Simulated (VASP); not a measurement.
SnAs:

```
Sn As
1.0
     0.00000    2.84050    2.84050
     2.84050    0.00000    2.84050
     2.84050    2.84050    0.00000
Sn As
1 1
Direct
  0.00000 0.00000 0.00000
  0.50000 0.50000 0.50000
```

| Item | Value |
| --- | --- |
| Program | VASP 6.6.1 |
| Task | relaxation of cell and atoms |
| Functional | PBEsol |
| Potentials or basis | VASP PAW PBE potentials, release 64 (Sn, As) |
| Cutoff | 520 eV |
| k mesh | 10 × 10 × 10 |
| Occupations | gaussian, width 0.02 eV |
| Spin | no spin polarisation |

At the start: pressure 1.5 GPa; volume 22.92 Å³/atom.

Question: How do energy, volume and symmetry change on relaxing?

Answer: Over 3 steps the energy falls by 2.0 meV/atom and the volume is 23.36 Å³/atom (+1.9 %); space group Fm-3m (No. 225, to 0.05 Å).

The path:
```
step  energy change (eV)  largest force (eV/Å)  pressure (GPa)  volume (Å³)
   1              0.0000                0.0000            1.51        45.84
   2             -0.0025                0.0000           -0.88        47.29
   3             -0.0041                0.0000            0.01        46.72
```

Final structure:
```
Sn As
1.0
     0.00000    2.85866    2.85866
     2.85866    0.00000    2.85866
     2.85866    2.85866    0.00000
Sn As
1 1
Direct
  0.00000 0.00000 0.00000
  0.50000 0.50000 0.50000
```

Caveat: the PAW data sets were made with another functional, which shifts forces and pressure a little.

Run time: the PBEsol cell relaxation behind this (2 atoms in its input) took 31 s on one MPI rank of Intel Xeon Platinum 8375C (Ice Lake). Launch command: `mpirun -np 1 vasp_std > vasp.out`. The host was shared with other jobs, which can slow a run.
